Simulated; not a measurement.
**SCF settings and convergence: Br**

Br is taken as a measured crystal structure (space group Cmce), 4 atoms in the cell. Sizeable forces remain on the atoms, so the positions aren't those of the computed minimum. Source: COD entry 9013117; it may be a high-temperature, high-pressure or metastable form.

```xyz
4
Lattice="3.2991 -2.2466 0.0000 3.2991 2.2466 0.0000 0.0000 0.0000 8.7014" Properties=species:S:1:pos:R:3 pbc="T T T"
Br    3.2991   -1.6261    0.9650
Br    3.2991   -0.6205    5.3157
Br    3.2991    1.6261    7.7364
Br    3.2991    0.6205    3.3857
```

Numbers behind element symbols give the atom's place in this list.

Theory: development build ahead of 0.2.0, DFT, r2SCAN, PAW, plane waves, scalar-relativistic.

```json
{"Plane-wave cutoff": "500 eV", "k-point mesh": "6×6×3 (Γ-centred)", "Occupations": "Fermi–Dirac smearing, 0.05 eV", "Valence electrons": "28", "Spin": "off"}
```

The starting density is a sum of atomic densities corrected by a trained network, so it is already close to self-consistency.

Gaps of semilocal functionals run low against measured ones.

Command:
```sh
dft run input.yaml --threads 2 --pin off --max-ram 5120MiB --backend cpu --events-out ev --progress --plain --runs-dir out
```

Machine: 2 threads of Intel(R) Xeon(R) 6975P-C (Granite Rapids) (shared host).

Each row changes the named settings. The search for lower states is off throughout, and rows that name a mixer don't switch to direct minimisation unless they say so. “A, then B” is a new run with the settings A changed by B. Counts include iterations that the program adds to test a close or to solve more bands, and some failed runs stop two short of their limit.

| settings | iteration limit | outcome | wall time (s) | result against the default run |
| --- | --- | --- | --- | --- |
| default SCF settings | default | converged in 6 iterations | 2.8 | reference |
| fixed occupations | 100 | converged in 6 iterations | 2.1 | free energy unchanged, zero-width estimate unchanged |
| k-point mesh 3x3x2 | 100 | converged in 6 iterations | 1.3 | free energy shifted by -0.2 meV/atom, forces change by up to 0.016 eV/Å, pressure 1.0 GPa against 1.1 |
| Broyden, β 0.7, history 8, no preconditioner | 100 | converged in 6 iterations | 2.3 | the same free energy |
| Broyden, β 0.3, preconditioner LDOS | 100 | converged in 7 iterations | 2.4 | the same free energy |
| Fermi–Dirac width 0.0005 eV, no switch to direct minimisation | 100 | converged in 6 iterations | 2.5 | free energy unchanged, zero-width estimate unchanged |
| one k-point (Gamma), no switch to direct minimisation | 100 | converged in 7 iterations | 1.3 | free energy shifted by +1711 meV/atom, forces change by up to 2.093 eV/Å, pressure 16.6 GPa against 1.1 |
| direct minimisation | 150 | converged in 5 iterations | 6.1 | the same free energy |
| Anderson, β 0.8, backtracking line search | 100 | converged in 5 iterations | 2.4 | the same free energy |
| 0 bands beyond the filled ones | 100 | input refused | 0.07 | inconsistent input (scf.n_extra_bands, scf.occupations.method): n_bands = 14 leaves no empty band above the 14 bands per channel that the deck's 28 electrons occupy, [...] |
| 0 bands beyond the filled ones, then 12 bands beyond the filled ones | 100 | converged in 6 iterations | 2.6 | the same free energy |
| Broyden, β 0.5, preconditioner LDOS | 100 | converged in 6 iterations | 2.3 | the same free energy |

With the default settings (MSR1 mixing, preconditioner Resta) the run converges, with a gap of 2.14 eV on the k-mesh. At the default threshold and band count the same state takes 5 iterations at best (“direct minimisation”) and 7 at worst (“Broyden, β 0.3, preconditioner LDOS”). 1 of 12 runs gave no result.
